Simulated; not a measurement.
## Eu on a Sr site in SrI2: two starts of the same cell

Computed with a plane-wave PAW code (scalar-relativistic, PAW set soft_2): PBE+U (Eu 7 eV), collinear spin, 420 eV cutoff, k-mesh 2×2×2 shifted by half a step.

The host crystal:

```cif
data_structure
_symmetry_space_group_name_H-M 'P 1'
_symmetry_Int_Tables_number 1
_cell_length_a 12.5720
_cell_length_b 5.0365
_cell_length_c 8.5065
_cell_angle_alpha 90.000
_cell_angle_beta 90.000
_cell_angle_gamma 90.000
_cell_volume 538.63
loop_
_atom_site_label
_atom_site_type_symbol
_atom_site_fract_x
_atom_site_fract_y
_atom_site_fract_z
_atom_site_occupancy
Sr1 Sr 0.16890 0.25000 0.12785 1
Sr2 Sr 0.33110 0.75000 0.62785 1
Sr3 Sr 0.66890 0.25000 0.37215 1
Sr4 Sr 0.83110 0.75000 0.87215 1
I1 I 0.39290 0.25000 0.37437 1
I2 I 0.37332 0.25000 0.87605 1
I3 I 0.12668 0.75000 0.37605 1
I4 I 0.87332 0.25000 0.62395 1
I5 I 0.89290 0.25000 0.12563 1
I6 I 0.10710 0.75000 0.87437 1
I7 I 0.62668 0.75000 0.12395 1
I8 I 0.60710 0.75000 0.62563 1
```

The dopant sits at (0.169, 0.250, 0.128) in fractions of that cell, in a supercell of 24 atoms (matrix rows [[0,1,-1],[0,1,1],[1,0,0]]). It takes 1 of 8 such atoms, so the crystal is heavily doped. The two runs start Eu with different moments and its neighbours at different distances; then the atoms relax.

```tsv
start	starting moment on Eu (μB)	final moment along the start's (μB)	moment of the cell (μB)	4f electrons (Löwdin, with covalent weight)	nearest neighbours (Å)	gap on the mesh (eV)	carrier in a band of the host
first (3.30 to 3.47 Å to the neighbours)	7	6.95	7.00	7.0	7 I at 3.31 to 3.48	4.04	no
second (3.21 to 3.38 Å to the neighbours)	6	6.95	7.00	7.0	7 I at 3.31 to 3.48	4.04	no
```

Which start ends lower?

Neither: both end within 0.01 eV, with a moment that matches Eu2+ (4f7).

Caveats: open f or d shells may hold a state above the lowest; the supercell is small; one random start near the defect, so other minima are possible.

Timing: 7 of the runs behind this took 6.8 s to 4.6 min of wall time each (median 3.1 min), on 8 threads of Arm Neoverse V2. Of these: PBE single point (24 atoms), 6.8 s; PBE cell relaxation (12 atoms), 55 s; PBE+U relaxation (3 runs, 24 atoms), 3.1 to 3.2 min each; PBE phonon run, 4.6 min. Launch command: `dft run input.yaml --threads 8 --pin off --max-ram 14336MiB --backend cpu --events-out ev --progress --plain --runs-dir out`. The times give a sense of scale, and aren't a controlled comparison. The machines were shared, and the program was a development build.
